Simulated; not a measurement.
**ZrO2 with phosphorus replacing O: field gradients at two levels of theory**

Cell: a supercell of ZrO2 (fluorite type, Fm-3m) built from a computed structure from the Materials Project (it need not be an observed phase), with the ions relaxed around the defect (PBE).

Space group F-43m (No. 216); a = 10.1803 Å.

| site | Wyckoff | site symmetry | x | y | z |
| --- | --- | --- | --- | --- | --- |
| Zr1 | 16e | .3m | 0.3683 | 0.1317 | 0.3683 |
| Zr4 | 16e | .3m | 0.8773 | 0.8773 | 0.6227 |
| P | 4a | -43m | 0.5000 | 0.0000 | 0.5000 |
| O10 | 24g | 2.mm | 0.7500 | 0.0035 | 0.7500 |
| O16 | 4b | -43m | 0.0000 | 0.5000 | 0.0000 |
| O17 | 4d | -43m | 0.7500 | 0.7500 | 0.7500 |
| O18 | 24f | 2.mm | 0.0000 | 0.7379 | 0.0000 |
| O24 | 4c | -43m | 0.2500 | 0.2500 | 0.2500 |

One atom of each set is listed; the run and its k-mesh use a cell of 24 atoms with edges of 7.20, 7.20, 7.20 Å.

First run. The numbers come from a DFT calculation (PBE, plane waves and PAW, scalar-relativistic, 420 eV cutoff, Γ-centred 3×3×3 k-points, Fermi–Dirac smearing 0.01 eV, cell charge -1).

```json
{"site": "Zr1", "V_zz (10²¹ V/m²)": "-7.89", "η": "0.00"}
{"site": "Zr4", "V_zz (10²¹ V/m²)": "0.26", "η": "0.00"}
{"site": "P", "V_zz (10²¹ V/m²)": "0.00", "η": "–"}
{"site": "O10", "V_zz (10²¹ V/m²)": "0.41", "η": "0.46"}
{"site": "O18", "V_zz (10²¹ V/m²)": "0.84", "η": "0.66"}
```

Second run. The same atoms and settings, except that the functional is r2SCAN and the cutoff is 500 eV.

Q: What does the second run give?

A: 

```
site   V_zz     η  change of V_zz
 Zr1  -8.09  0.00           -0.20
 Zr4   0.31  0.00           +0.05
   P   0.00     –            0.00
 O10   0.43  0.69           +0.02
 O18   0.86  0.96           +0.02
```

The largest change of V_zz is on Zr1, from -7.89 to -8.09. In per cent, |V_zz| changes by +2 on Zr, +2 on O (all sites that start above 0.5). Where |V_zz| stays above 0.1, η moves most on O18, from 0.66 to 0.96. Other sites without a gradient aren't listed.

The defect repeats with the cell of 24 atoms, so it feels its images: sites between two images don't show the values beside a lone defect, and zeros or small values of η there can come from the images' arrangement. The relaxation keeps the site symmetry -43m of the start, so the impurity can't leave its site; a start off the site could end lower. This high-symmetry form of ZrO2 is unstable when cold, to shifts of the oxygen columns, towards the tetragonal form. The symmetry of the cell holds that distortion back, wholly or in part, and it would change the field gradients, the more the larger the distortion. A uniform background compensates the cell's charge. Without spin–orbit coupling (the program notes it for Zr) the gradients can shift by some per cent, and by up to a factor of two, as the program warns.
For the first run: The cell keeps the host's lattice, where the PBE pressure is 17 GPa (in a charged cell this depends on the convention for the mean potential).
For the second run: The cell keeps the host's lattice, where the r2SCAN pressure is 14 GPa (in a charged cell this depends on the convention for the mean potential).

Timing: of two timed runs behind this (inputs of 24 atoms), the shorter took 51 s of wall time and the longer 64 s, on one thread of Arm Neoverse V1. Launch command: `dft run input.yaml --threads 1 --pin off --max-ram 2560MiB --backend cpu --events-out ev --progress --plain --runs-dir out`. The machines were shared, so the times are rough. The program was a development build.
